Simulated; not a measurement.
**AgO: levels along high-symmetry lines**

```
Ag O
1.0
     0.00000    2.40800    2.40800
     2.40800    0.00000    2.40800
     2.40800    2.40800    0.00000
Ag O
1 1
Direct
  0.00000 0.00000 0.00000
  0.75000 0.75000 0.75000
```

Atom numbers follow the list: Ag1, O2.

Conventional cell: a = 4.816 Å, b = 4.816 Å, c = 4.816 Å, α = 90.00°, β = 90.00°, γ = 90.00°. Ag (atom 1) is surrounded by 4 O at 2.09 Å. Around O (atom 2) lie 4 Ag at 2.09 Å.

The cell comes from COD entry 7109246, which wasn't checked; take it as a given geometry.

Method: DFT, PBE, all-electron LAPW, Dirac equation with spin-orbit coupling.

Numerical set-up: a Γ-centred 9×9×9 k mesh, Fermi–Dirac smearing of 0.02 eV, basis error target 0.5 meV/atom, no spin polarisation.

Points in fractions of the reciprocal vectors of this cell: Γ (0, 0, 0), X (-0.5, -0.5, 0), U (-0.375, -0.375, 0.25), K (-0.375, 0, 0.375), L (0, 0, 0.5), W (-0.5, -0.25, 0.25). The path runs Γ–X–U–K–Γ–L–W–X. Energies are in eV from the Fermi level; (×n) counts levels within 4 meV of each other, which need not be degenerate by symmetry.

Question: Is there a gap?

Answer: none: bands cross the Fermi level, a metal.

Question: List the levels between -8 and 6 eV at the symmetry points.

Answer: 
Γ: -6.12 (×4), -5.96 (×2), -3.28 (×4), 0.28 (×2), 0.86 (×4), 1.01 (×2)
X: -6.30 (×2), -4.70 (×2), -4.64 (×2), -3.52 (×2), -2.84 (×2), -1.94 (×2), -1.43 (×2), -1.38 (×2)
U: -6.03, -5.96, -5.03, -4.95, -4.47, -4.42, -3.73, -3.50, -3.23, -2.97, -2.53 (×2), -1.53, -1.25, -0.87, -0.76
K: -6.03, -5.96, -5.03, -4.95, -4.47, -4.42, -3.73, -3.50, -3.23, -2.97, -2.53 (×2), -1.53, -1.25, -0.87, -0.76
L: -5.76 (×2), -5.55 (×2), -5.32 (×2), -3.34 (×2), -2.97 (×2), -2.70 (×2), -0.13 (×2), 0.04 (×2), 5.55 (×2)
W: -5.92, -5.77, -4.95, -4.88, -4.76, -4.72, -3.55, -3.12, -2.77, -2.76, -2.69, -2.43, -2.26, -2.23, -0.80, -0.50

Timing: the run behind this (2 atoms in its input) took 37 s (wall time) on one thread of AMD EPYC 9R45 (Zen 5), with a peak memory of 0.58 GiB. The command was `dft run input.yaml --threads 1 --pin off --max-ram 2048MiB --backend cpu --events-out ev --progress --plain --runs-dir out`. The host was shared with other jobs. The program was a development build.
